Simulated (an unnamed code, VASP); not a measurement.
**Cross-check of Zn35CuHO36 (Cu-H pair in ZnO) between VASP and the unnamed code**

Aim: how closely do two programs agree when they are given the same cell, functional and k mesh? Of the first pair: The structure shown is the start of the unnamed-code relaxation below; VASP solves that cell, so the two are compared at the walk's first step.

Program: the unnamed code. Level of theory: plane waves, with VASP 6.6.1 beside it; LDA. Results are calculated unless marked as measured.

## Step 1: Starting point

The cell holds 73 atoms: 35 Zn, 36 O, 1 Cu and 1 H. Its edges and angles: a = 9.560 Å, b = 9.560 Å, c = 10.307 Å, α = 90.0°, β = 90.0°, γ = 120.0°. It derives from ZnO (ZnO (P6_3mc)). Nearest the centre at fractional (0.521, 0.375, 0.481): H73 at 0.59 Å, Cu72 at 1.05 Å, O49 at 1.60 Å, O54 at 2.23 Å, O65 at 2.24 Å, O53 at 2.24 Å, Zn16 at 2.70 Å, Zn4 at 2.70 Å.

## Step 2: unnamed code: relaxation, LDA

The unnamed code runs on its default PAW (the set named soft_2) files.

The two programs are compared at the cell with which this relaxation starts, whose forces are those of its first step.

input.yaml

```yaml
relax:
  f_tol: 0.01
  max_steps: 80
  random_displacement: { amplitude: 0.02, seed: 90 }
crystal:
  lattice:
    - [9.56031254, 0.0, 0.0]
    - [-4.78015627, 8.27947353, 0.0]
    - [0.0, 0.0, 10.30720229]
  atoms:
    - { symbol: Zn, position: [0.111111111, 0.222222222, 0.250171756] }
    - { symbol: Zn, position: [0.222222222, 0.111111111, 0.000171756] }
    - { symbol: O, position: [0.222222222, 0.111111111, 0.189333244] }
    - { symbol: O, position: [0.111111111, 0.222222222, 0.439333244] }
    - { symbol: Zn, position: [0.111111111, 0.222222222, 0.750171756] }
    - { symbol: Zn, position: [0.222222222, 0.111111111, 0.500171756] }
    - { symbol: O, position: [0.222222222, 0.111111111, 0.689333244] }
    - { symbol: O, position: [0.111111111, 0.222222222, 0.939333244] }
    - { symbol: Zn, position: [0.111111111, 0.555555556, 0.250171756] }
    - { symbol: Zn, position: [0.222222222, 0.444444444, 0.000171756] }
    - { symbol: O, position: [0.222222222, 0.444444444, 0.189333244] }
    - { symbol: O, position: [0.111111111, 0.555555556, 0.439333244] }
    - { symbol: Zn, position: [0.111111111, 0.555555556, 0.750171756] }
    - { symbol: Zn, position: [0.222222222, 0.444444444, 0.500171756] }
    - { symbol: O, position: [0.222222222, 0.444444444, 0.689333244] }
    - { symbol: O, position: [0.111111111, 0.555555556, 0.939333244] }
    - { symbol: Zn, position: [0.111111111, 0.888888889, 0.250171756] }
    - { symbol: Zn, position: [0.222222222, 0.777777778, 0.000171756] }
    - { symbol: O, position: [0.222222222, 0.777777778, 0.189333244] }
    - { symbol: O, position: [0.111111111, 0.888888889, 0.439333244] }
    - { symbol: Zn, position: [0.111111111, 0.888888889, 0.750171756] }
    - { symbol: Zn, position: [0.222222222, 0.777777778, 0.500171756] }
    - { symbol: O, position: [0.222222222, 0.777777778, 0.689333244] }
    - { symbol: O, position: [0.111111111, 0.888888889, 0.939333244] }
    - { symbol: Zn, position: [0.444444444, 0.222222222, 0.250171756] }
    - { symbol: Zn, position: [0.555555556, 0.111111111, 0.000171756] }
    - { symbol: O, position: [0.555555556, 0.111111111, 0.189333244] }
    - { symbol: O, position: [0.43013194, 0.193597214, 0.431610489] }
    - { symbol: Zn, position: [0.444444444, 0.222222222, 0.750171756] }
    - { symbol: Zn, position: [0.555555556, 0.111111111, 0.500171756] }
    - { symbol: O, position: [0.555555556, 0.111111111, 0.689333244] }
    - { symbol: O, position: [0.444444444, 0.222222222, 0.939333244] }
    - { symbol: Zn, position: [0.444444444, 0.555555556, 0.250171756] }
    - { symbol: Zn, position: [0.555555556, 0.444444444, 0.000171756] }
    - { symbol: O, position: [0.555555556, 0.444444444, 0.189333244] }
    - { symbol: O, position: [0.444444444, 0.555555556, 0.439333244] }
    - { symbol: Zn, position: [0.444444444, 0.555555556, 0.750171756] }
    - { symbol: Cu, position: [0.581318063, 0.49596946, 0.514064953] }
    - { symbol: O, position: [0.555555556, 0.444444444, 0.689333244] }
    - { symbol: O, position: [0.444444444, 0.555555556, 0.939333244] }
    - { symbol: Zn, position: [0.444444444, 0.888888889, 0.250171756] }
    - { symbol: Zn, position: [0.555555556, 0.777777778, 0.000171756] }
    - { symbol: O, position: [0.555555556, 0.777777778, 0.189333244] }
    - { symbol: O, position: [0.444444444, 0.888888889, 0.439333244] }
    - { symbol: Zn, position: [0.444444444, 0.888888889, 0.750171756] }
    - { symbol: Zn, position: [0.555555556, 0.777777778, 0.500171756] }
    - { symbol: O, position: [0.555555556, 0.777777778, 0.689333244] }
    - { symbol: O, position: [0.444444444, 0.888888889, 0.939333244] }
    - { symbol: Zn, position: [0.777777778, 0.222222222, 0.250171756] }
    - { symbol: Zn, position: [0.888888889, 0.111111111, 0.000171756] }
    - { symbol: O, position: [0.888888889, 0.111111111, 0.189333244] }
    - { symbol: O, position: [0.777777778, 0.222222222, 0.439333244] }
    - { symbol: Zn, position: [0.777777778, 0.222222222, 0.750171756] }
    - { symbol: Zn, position: [0.888888889, 0.111111111, 0.500171756] }
    - { symbol: O, position: [0.888888889, 0.111111111, 0.689333244] }
    - { symbol: O, position: [0.777777778, 0.222222222, 0.939333244] }
    - { symbol: Zn, position: [0.777777778, 0.555555556, 0.250171756] }
    - { symbol: Zn, position: [0.888888889, 0.444444444, 0.000171756] }
    - { symbol: O, position: [0.888888889, 0.444444444, 0.189333244] }
    - { symbol: O, position: [0.777777778, 0.555555556, 0.439333244] }
    - { symbol: Zn, position: [0.777777778, 0.555555556, 0.750171756] }
    - { symbol: Zn, position: [0.888888889, 0.444444444, 0.500171756] }
    - { symbol: O, position: [0.888888889, 0.444444444, 0.689333244] }
    - { symbol: O, position: [0.777777778, 0.555555556, 0.939333244] }
    - { symbol: Zn, position: [0.777777778, 0.888888889, 0.250171756] }
    - { symbol: Zn, position: [0.888888889, 0.777777778, 0.000171756] }
    - { symbol: O, position: [0.888888889, 0.777777778, 0.189333244] }
    - { symbol: O, position: [0.777777778, 0.888888889, 0.439333244] }
    - { symbol: Zn, position: [0.777777778, 0.888888889, 0.750171756] }
    - { symbol: Zn, position: [0.888888889, 0.777777778, 0.500171756] }
    - { symbol: O, position: [0.888888889, 0.777777778, 0.689333244] }
    - { symbol: O, position: [0.777777778, 0.888888889, 0.939333244] }
    - { symbol: H, position: [0.485994001, 0.305320999, 0.461955244] }
basis:
  ecutwfc: 420
  xc_grid: 2
hamiltonian:
  xc: lda
kpoints:
  mp_grid: { grid: [1, 1, 1], shift: [0.25, 0.25, 0.25] }
scf:
  occupations: { method: fermi_dirac, width: 0.01 }
  max_iter: 120
output:
  forces: true
checkpoint:
  write: "../relax.run"
  compress: false
  write_wavefunctions: true
  write_every: 100000
```

Launch:

```
dft run input.yaml --threads 2 --pin off --max-ram 4710MiB --backend cpu --events-out ev --progress --plain --runs-dir out
```

Numbers of over 12 decimals in the logs are rounded to 6 here.

The program printed:

```text
Engine: dft, aarch64-unknown-linux-gnu
Pseudopotentials: kind: paw
Pseudopotential: Zn, paw, valence charge 12, recommended cutoff 420 eV (normal), Zn.paw
Pseudopotential: O, paw, valence charge 6, recommended cutoff 420 eV (normal), O.paw
Pseudopotential: Cu, paw, valence charge 19, recommended cutoff 420 eV (normal), Cu.paw
Pseudopotential: H, paw, valence charge 1, recommended cutoff 420 eV (normal), H.paw
Functional definition: SPW92
  exchange = slater_x
  correlation = pw_c
Crystal: 73 atoms, lattice volume = 815.860 Å³
Basis set: ecut = 420 eV, 15935 PW (Γ), exchange–correlation on 128×128×144 points (8 copies of the dense FFT grid, shifted against one another)
Bands: 401, of which v1, the nominal top of the filled ones, is band 328 counted from 1 (327 counted from 0)
Symmetry: 1 space group operations
k-points: 1
Non-local potential: Zn, projectors of the file, l = 0: 2, l = 1: 2, l = 2: 3, l = 3: 1
Non-local potential: O, projectors of the file, l = 0: 2, l = 1: 2, l = 2: 1
Non-local potential: Cu, projectors of the file, l = 0: 3, l = 1: 2, l = 2: 3, l = 3: 1
Non-local potential: H, projectors of the file, l = 0: 2, l = 1: 1
PAW form: soft (Blöchl's): semilocal exchange-correlation on the pseudo side does not see the compensation charge
PAW frozen core: Zn, regenerated for the run's functional, and the local potential with it (the file was generated under x = pbe(κ = 0.804, μ = 0.219515), c = pbe(β = 0.066725))
PAW frozen core: O, regenerated for the run's functional, and the local potential with it (the file was generated under x = pbe(κ = 0.804, μ = 0.219515), c = pbe(β = 0.066725))
PAW frozen core: Cu, regenerated for the run's functional, and the local potential with it (the file was generated under x = pbe(κ = 0.804, μ = 0.219515), c = pbe(β = 0.066725))
PAW one-centre angular grid: Zn, 590 points (default); XC on 64 Gauss nodes
PAW one-centre angular grid: O, 110 points (default); XC on 64 Gauss nodes
PAW one-centre angular grid: Cu, 590 points (default); XC on 64 Gauss nodes
PAW one-centre angular grid: H, 110 points (default); XC on 64 Gauss nodes
Initial density: superposition of atomic densities (neutral atoms: chi_scale 0, normalization atom), corrected by the library's trained network
Initial wavefunctions: pseudopotential atomic-orbital guess
Functional: x = slater, c = lda
SCF iter   1: F=—  HF=-140194.769625 eV  |F-HF|=—  |Δ(HF+E_count)|=         —  Δρ=1.96e-2  dr2=2.75e0  ethr=1.77e-3  ⟨swp⟩=6.0  Hψ=1663  notcnv=0
preconditioner: auto → Resta (q_TF=auto, 2.631 Å⁻¹)  ε∞=7.7  [insulator: Δε(μ)=1.285 eV  Ē_g=12.812 eV  σ=0.010 eV  W_gap=1.00  n_scr=242 (ndim 8)  ℏωp=33.1 eV  f_vac=0.029  D(μ)=0.00/eV (n_scr^D=0)  ε∞_Penn≈7.7]
SCF iter   2: F=—  HF=-140194.046627 eV  |F-HF|=—  |Δ(HF+E_count)|=   7.23e-1  Δρ=4.35e-3  dr2=9.09e-2  ethr=4.19e-4  ⟨swp⟩=3.0  Hψ=791  notcnv=0  defer=67
SCF iter   3: F=—  HF=-140194.023317 eV  |F-HF|=—  |Δ(HF+E_count)|=   2.33e-2  Δρ=2.57e-3  dr2=5.40e-2  ethr=1.39e-5  ⟨swp⟩=2.0  Hψ=668  notcnv=0  defer=67
SCF iter   4: F=—  HF=-140194.026124 eV  |F-HF|=—  |Δ(HF+E_count)|=   2.81e-3  Δρ=4.14e-3  dr2=8.39e-2  ethr=8.22e-6  ⟨swp⟩=3.0  Hψ=680  notcnv=0  defer=67
SCF iter   5: F=—  HF=-140194.008200 eV  |F-HF|=—  |Δ(HF+E_count)|=   1.79e-2  Δρ=3.99e-4  dr2=1.88e-3  ethr=8.22e-6  ⟨swp⟩=2.0  Hψ=796  notcnv=0  defer=67
SCF iter   6: F=—  HF=-140194.009262 eV  |F-HF|=—  |Δ(HF+E_count)|=   1.06e-3  Δρ=2.88e-4  dr2=7.81e-4  ethr=2.86e-7  ⟨swp⟩=2.0  Hψ=662  notcnv=0  defer=67
SCF iter   7: F=—  HF=-140194.009089 eV  |F-HF|=—  |Δ(HF+E_count)|=   1.72e-4  Δρ=8.77e-5  dr2=6.19e-5  ethr=1.19e-7  ⟨swp⟩=2.0  Hψ=662  notcnv=0  defer=67
SCF iter   8: F=—  HF=-140194.009081 eV  |F-HF|=—  |Δ(HF+E_count)|=   7.85e-6  Δρ=5.54e-5  dr2=1.91e-5  ethr=9.43e-9  ⟨swp⟩=2.0  Hψ=658  notcnv=0  defer=67
SCF iter   9: F=—  HF=-140194.009083 eV  |F-HF|=—  |Δ(HF+E_count)|=   1.84e-6  Δρ=3.04e-5  dr2=6.97e-6  ethr=2.91e-9  ⟨swp⟩=2.0  Hψ=662  notcnv=0  defer=67
SCF iter  10: F=-140194.009081 eV  HF=-140194.009082 eV  |F-HF|=5.77e-7  |Δ(HF+E_count)|=   1.35e-6  Δρ=1.00e-5  dr2=6.65e-7  ethr=3.81e-10  ⟨swp⟩=3.0  Hψ=1487  notcnv=0
SCF 1 converged in 10 iterations: F = -140194.009081 eV  dr2 = 6.65e-7
  greatest PAW one-centre occupation: 1.000 electrons in one spin orbital (limit 2), on the Cu atom at site 37 (counted from 0), in its partial waves of l = 1
relax step   1: F+E_penalty+E_count = -140194.00908132 eV  Δ(F+E_penalty+E_count) = +0.000e0 eV  max|allowed force component| = 1.553e0 eV/Å  Δτ_max = 0.0000 Å  (10 SCF iters, dr2 threshold 2.50e-6 eV, accepted)
Initial density: handed on by an earlier stage of this run
Initial wavefunctions: those handed on with the density
iter 1 solved again at ethr=1.08e-5 eV; its pass at ethr=3.10e-3 eV (dr2=7.08e-2 eV) is discarded
[...]
--- Relaxed structure (10 steps of the walk, 10 accepted, 0 SCFs on fresh bases) ---
  F+E_penalty+E_count = -140194.69792721 eV   max|allowed force component| = 9.021e-3 eV/Å
  atoms:
    - { symbol: Zn, position: [0.110010, 0.222096, 0.249984] }
    - { symbol: Zn, position: [0.219532, 0.109793, -0.00131724] }
    - { symbol: O, position: [0.217821, 0.108133, 0.187894] }
    - { symbol: O, position: [0.110649, 0.222380, 0.439182] }
    - { symbol: Zn, position: [0.109368, 0.223596, 0.750355] }
    - { symbol: Zn, position: [0.211174, 0.105009, 0.502270] }
    - { symbol: O, position: [0.220122, 0.111360, 0.689519] }
    - { symbol: O, position: [0.110057, 0.222379, 0.939230] }
    - { symbol: Zn, position: [0.110585, 0.554072, 0.251394] }
    - { symbol: Zn, position: [0.220765, 0.443909, 0.00239581] }
    - { symbol: O, position: [0.222878, 0.444029, 0.190760] }
    - { symbol: O, position: [0.112626, 0.553067, 0.440143] }
    - { symbol: Zn, position: [0.109478, 0.556545, 0.749930] }
    - { symbol: Zn, position: [0.229433, 0.445663, 0.499910] }
    - { symbol: O, position: [0.218516, 0.444424, 0.689169] }
    - { symbol: O, position: [0.110912, 0.555330, 0.938972] }
    - { symbol: Zn, position: [0.108964, 0.886151, 0.249223] }
    - { symbol: Zn, position: [0.221943, 0.776682, 0.000719076] }
    - { symbol: O, position: [0.221645, 0.776383, 0.189711] }
    - { symbol: O, position: [0.113204, 0.887662, 0.438372] }
    - { symbol: Zn, position: [0.111493, 0.889228, 0.750747] }
    - { symbol: Zn, position: [0.222696, 0.774702, 0.499559] }
    - { symbol: O, position: [0.221801, 0.778537, 0.688788] }
    - { symbol: O, position: [0.111100, 0.887852, 0.939167] }
    - { symbol: Zn, position: [0.442006, 0.218518, 0.236484] }
    - { symbol: Zn, position: [0.555649, 0.109443, -0.00123402] }
    - { symbol: O, position: [0.555379, 0.107369, 0.188220] }
    - { symbol: O, position: [0.432591, 0.201671, 0.430167] }
    - { symbol: Zn, position: [0.441327, 0.220707, 0.750955] }
    - { symbol: Zn, position: [0.558833, 0.104713, 0.501470] }
    - { symbol: O, position: [0.554031, 0.112314, 0.688878] }
    - { symbol: O, position: [0.442657, 0.219579, 0.940687] }
    - { symbol: Zn, position: [0.445682, 0.552639, 0.254341] }
    - { symbol: Zn, position: [0.554035, 0.444546, -0.00456785] }
    - { symbol: O, position: [0.553512, 0.441314, 0.185424] }
    - { symbol: O, position: [0.448714, 0.551128, 0.440968] }
    - { symbol: Zn, position: [0.437419, 0.560037, 0.753409] }
    - { symbol: Cu, position: [0.622167, 0.511062, 0.539450] }
    - { symbol: O, position: [0.547453, 0.445326, 0.706738] }
    - { symbol: O, position: [0.442076, 0.556663, 0.942027] }
    - { symbol: Zn, position: [0.443605, 0.885411, 0.250545] }
    - { symbol: Zn, position: [0.555615, 0.777957, 0.00208951] }
    - { symbol: O, position: [0.555271, 0.775254, 0.190551] }
    - { symbol: O, position: [0.445269, 0.885638, 0.439645] }
    - { symbol: Zn, position: [0.443258, 0.889790, 0.750276] }
    - { symbol: Zn, position: [0.556154, 0.771694, 0.499354] }
    - { symbol: O, position: [0.554676, 0.780128, 0.689156] }
    - { symbol: O, position: [0.443641, 0.887665, 0.939100] }
    - { symbol: Zn, position: [0.777375, 0.222504, 0.249249] }
[...]
- { symbol: Zn, position: [0.775635, 0.554865, 0.243010] }
    - { symbol: Zn, position: [0.889194, 0.443854, -0.000572895] }
    - { symbol: O, position: [0.889391, 0.443589, 0.187976] }
    - { symbol: O, position: [0.793490, 0.565293, 0.428478] }
    - { symbol: Zn, position: [0.778708, 0.557481, 0.751817] }
    - { symbol: Zn, position: [0.889833, 0.445612, 0.499701] }
    - { symbol: O, position: [0.887878, 0.445318, 0.689241] }
    - { symbol: O, position: [0.778486, 0.555880, 0.940464] }
    - { symbol: Zn, position: [0.777405, 0.888855, 0.250214] }
    - { symbol: Zn, position: [0.888667, 0.778792, -0.00135824] }
    - { symbol: O, position: [0.888392, 0.778983, 0.187041] }
    - { symbol: O, position: [0.779597, 0.891951, 0.439230] }
    - { symbol: Zn, position: [0.776318, 0.889961, 0.749697] }
    - { symbol: Zn, position: [0.892366, 0.782606, 0.500028] }
    - { symbol: O, position: [0.890189, 0.781023, 0.690146] }
    - { symbol: O, position: [0.776752, 0.889120, 0.938755] }
    - { symbol: H, position: [0.488721, 0.318152, 0.458013] }
```

The job ended after 7.1 min (2 threads of Arm Neoverse V1, shared host; peak memory 2.1 GiB).

[end of part 1 of 2]

[Lines on the potential files, build, host, timing and source positions are cut from VASP's logs without a mark.]

[Logs are printed without paths, hosts, clocks, repeated set-up lines and the standing remarks that a program may print on its own settings, such as how far it seeks lower states.]

[Hosts, paths, dates, database ids (printed as entryN), source tags and the programs' standing remarks are cut or masked in the printed files.]

[VASP runs that did not converge can be left out without a line of their own.]
